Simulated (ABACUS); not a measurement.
The system is NbRu.

```xyz
2
Lattice="3.0000 0.0000 0.0000 0.0000 3.0000 0.0000 0.0000 0.0000 3.3800" Properties=species:S:1:pos:R:3 pbc="T T T"
Ru    1.5000    1.5000    1.6900
Nb    0.0000    0.0000    0.0000
```

A run of ABACUS 3.10.1 on this cell left the log below. Logs are shortened: lines on timing, memory, paths and dates and some standing lists are left out, and cuts for length are marked.

```text
ABACUS v3.10.1

               Atomic-orbital Based Ab-initio Computation at UStc

 ------------------------------------------------------------------------------------

 READING GENERAL INFORMATION
                           global_out_dir = OUT.NbRu/
                           global_in_card = INPUT
                               pseudo_dir = ./
                              orbital_dir =
                                    DSIZE = 4
                                    GSIZE = 1

 READING UNITCELL INFORMATION
                                    ntype = 2
                  lattice constant (Bohr) = 1.88973
              lattice constant (Angstrom) = 1

 READING ATOM TYPE 1
                               atom label = Ru
                      L=0, number of zeta = 1
                      L=1, number of zeta = 1
                      L=2, number of zeta = 1
             number of atom for this type = 1

 READING ATOM TYPE 2
                               atom label = Nb
                      L=0, number of zeta = 1
                      L=1, number of zeta = 1
                      L=2, number of zeta = 1
             number of atom for this type = 1

                        TOTAL ATOM NUMBER = 2
DIRECT COORDINATES
    atom                   x                   y                   z     mag                  vx                  vy                  vz
taud_Ru1            0.5000000000        0.5000000000        0.5000000000  0.0000        0.0000000000        0.0000000000        0.0000000000
taud_Nb1            0.0000000000        0.0000000000        0.0000000000  0.0000        0.0000000000        0.0000000000        0.0000000000

                          Volume (Bohr^3) = 205.284
                             Volume (A^3) = 30.42

 Lattice vectors: (Cartesian coordinate: in unit of a_0)
                   +3                  +0                  +0
                   +0                  +3                  +0
                   +0                  +0               +3.38
 Reciprocal vectors: (Cartesian coordinate: in unit of 2 pi/a_0)
[... 244 lines left out ...]
----------------------------------------------------------
 E_KohnSham     -326.5213872615      -4442.5513856215
 E_Harris       -330.8866932123      -4501.9444200648
 E_Fermi        1.6668971850         22.6792996962
----------------------------------------------------------
[... 75 lines left out ...]
 Density error is 5.91774122832e-09
                          Error Threshold = 6.62220782503e-10
----------------------------------------------------------
     Energy           Rydberg                 eV
----------------------------------------------------------
 E_KohnSham     -326.5771305202      -4443.3098115645
 E_KS(sigma->0) -326.5761995803      -4443.2971454775
 E_Harris       -326.5778738651      -4443.3199252909
 E_band         -8.1203011276        -110.4823648111
 E_one_elec     -51.0475206104       -694.5371490733
 E_Hartree      45.3912778576        617.5800183642
 E_xc           -60.0061060300       -816.4249568003
 E_Ewald        -260.9129198576      -3549.9023918810
 E_entropy(-TS) -0.0018618798        -0.0253321741
 E_descf        0.0000000000         0.0000000000
 E_exx          0.0000000000         0.0000000000
 E_Fermi        1.5993574813         21.7603748849
----------------------------------------------------------

 charge density convergence is achieved
 final etot is -4443.3098116 eV
 EFERMI = 21.760374885 eV
The vacuum level is 14.97097369 eV

 STATE ENERGY(eV) AND OCCUPATIONS    NSPIN == 1
 1/75 kpoint (Cartesian) = 0.0000 0.0000 0.0000 (683 pws)
       1       -51.0344     0.00308642
       2       -33.4156     0.00308642
       3       -21.1046     0.00308642
       4       -20.9865     0.00308642
       5       -20.9865     0.00308642
       6       -9.41605     0.00308642
[... 104 lines left out ...]
       6       -9.41199      0.0123457
[... 11 lines left out ...]
      18        24.3983    1.50879e-25
      19        25.8258    6.02168e-38

[... levels at 69 further k points ...]

------------------------------------------------------------------------------------------
 TOTAL-FORCE (eV/Angstrom)
------------------------------------------------------------------------------------------
                       Ru1         0.0000000000         0.0000000000         0.0000000000
                       Nb1         0.0000000000         0.0000000000         0.0000000000
------------------------------------------------------------------------------------------

----------------------------------------------------------------
 TOTAL-STRESS (KBAR)
----------------------------------------------------------------
        55.6663135620         0.0000000000        -0.0000000000
         0.0000000000        55.6663135620         0.0000000000
        -0.0000000000         0.0000000000        34.9990312522
----------------------------------------------------------------
 TOTAL-PRESSURE: 48.777219 KBAR

 --------------------------------------------
 !FINAL_ETOT_IS -4443.3098115645052530 eV
 --------------------------------------------
```

Q: Write the input and the command behind it.

A: Single point with PBEsol, no spin polarisation. The files as run (others can give the same):

INPUT
```
INPUT_PARAMETERS
suffix              NbRu
calculation         scf
basis_type          pw
pseudo_dir          ./
symmetry            1
dft_functional      pbesol
ecutwfc             84
pseudo_rcut         7
nspin               1
nbands              19
ks_solver           dav
smearing_method     fd
smearing_sigma      0.00367493
scf_thr             1e-08
scf_nmax            100
mixing_type         broyden
mixing_beta         0.7
cal_force           1
cal_stress          1
out_chg             1
out_pot             2
out_elf             1
```

STRU
```
ATOMIC_SPECIES
Ru 101.0700 Ru.upf
Nb 92.9064 Nb.upf

LATTICE_CONSTANT
1.8897261246

LATTICE_VECTORS
3.0000000000 0.0000000000 0.0000000000
0.0000000000 3.0000000000 0.0000000000
0.0000000000 0.0000000000 3.3800000000

ATOMIC_POSITIONS
Direct

Ru
0.0
1
0.5000000000 0.5000000000 0.5000000000 1 1 1

Nb
0.0
1
0.0000000000 0.0000000000 0.0000000000 1 1 1
```

KPT
```
K_POINTS
0
Gamma
9 9 8 0 0 0
```

Potentials or basis: PseudoDojo NC SR 0.4.1 PBEsol standard, plane waves.
Run with:
```bash
$ OMP_NUM_THREADS=1 mpirun -np 4 abacus > log
```

Time and hardware: the PBEsol single point behind this (2 atoms in its input) needed 12 s of wall time on 4 MPI ranks of Intel Xeon 6975P-C (Granite Rapids). The host was shared with other jobs.
